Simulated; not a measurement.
The calculation used DFT PBEsol, scalar-relativistic, plane waves, PAW.

Cutoff 420 eV; k points 12×12×12 on the computed 2-atom cell (Γ-centred); Gaussian smearing, width 0.10 eV; no spin polarisation.

Structure with the computed forces (eV/Å) in the last three columns:

```xyz
2
Lattice="0.0000 2.8405 2.8405 2.8405 0.0000 2.8405 2.8405 2.8405 0.0000" Properties=species:S:1:pos:R:3:forces:R:3 pbc="T T T" pressure_GPa=5.17
Sn    0.0000    0.0000    0.0000    1.7610   -0.0710   -0.1330
As    3.2040    2.7949    2.7605   -1.7610    0.0710    0.1330
```

Stress tensor (GPa, compression positive):

```
16.60 -0.01  0.00
-0.01 -0.79  0.03
 0.00  0.03 -0.31
```

Time and hardware: the PBEsol single point behind this (2 atoms in its input) took 25 s of wall time on one thread (processor not recorded). The program was a development build.
